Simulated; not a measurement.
## Lattice dynamics at Γ of MgZnO2 (R-3m)

Perturbation theory with PBEsol on the PBEsol cell, ground state and force constants on an 8×8×8 mesh. Calculated for a static, non-magnetic cell.

Space group R-3m (No. 166), trigonal; conventional cell a = 3.006 Å, c = 14.609 Å, 9.53 Å³ an atom. Around Mg lie 6 O at 2.10 Å; around Zn lie 6 O at 2.14 Å; around O lie 3 Mg at 2.10 Å and 3 Zn at 2.14 Å.

```cif
data_structure
_symmetry_space_group_name_H-M 'R-3m:H'
_symmetry_Int_Tables_number 166
_cell_length_a 3.0057
_cell_length_b 3.0057
_cell_length_c 14.6094
_cell_angle_alpha 90.000
_cell_angle_beta 90.000
_cell_angle_gamma 120.000
_cell_volume 114.30
loop_
_atom_site_label
_atom_site_type_symbol
_atom_site_symmetry_multiplicity
_atom_site_Wyckoff_symbol
_atom_site_fract_x
_atom_site_fract_y
_atom_site_fract_z
_atom_site_occupancy
Mg1 Mg 3 a 0.00000 0.00000 0.00000 1
Zn1 Zn 3 b 0.33333 0.66667 0.16667 1
O1 O 6 c 0.00000 0.00000 0.25208 1
```

Optical modes without the longitudinal term:

| ω (cm⁻¹) | degeneracy | IR intensity, summed over the level ((D/Å)²/amu) |
| --- | --- | --- |
| 162 | 2 | 5.44 |
| 293 | 2 | 0.00 |
| 294 | 1 | 14.38 |
| 347 | 2 | 33.99 |
| 424 | 1 | 5.54 |
| 533 | 1 | 0.00 |

The zone-centre optical frequencies run from 162 to 533 cm⁻¹, none imaginary (the rest of the zone wasn't tested). With the long-range field the highest mode reaches 629 cm⁻¹. Of the real levels 4 are infrared active, the strongest at 347 cm⁻¹.

ε∞: 4.13 along x and y, 4.05 along z. With the ions relaxed, ε⁰ is 17.9 along x and y, 15.1 along z. Born charges, averaged over directions: Mg +2.13, Zn +2.23, O -2.18 e.

For comparison, on the r2SCAN cell the mean ε∞ is 3.71 with r2SCAN (ground state on 8×8×8; least gap 3.38 eV), 4.04 with PBE (ground state on 8×8×8; least gap 2.68 eV).

Timing: 8 timed runs behind this needed 3.1 s to 2.5 min of wall time each (median 14 s), on 2 threads of AMD EPYC 9R45 (Zen 5) or Arm Neoverse V2. Of these: PBE relaxation (4 atoms), 3.1 s; PBE band structure (4 atoms), 3.4 s; r2SCAN single point (4 atoms), 6 s; PBEsol relaxation (4 atoms), 8.5 s; r2SCAN relaxation (4 atoms), 19 s; PBEsol phonon run, 98 s. Each time covers all that its run computed. The hosts were shared, so the times are rough. The program was a development build.
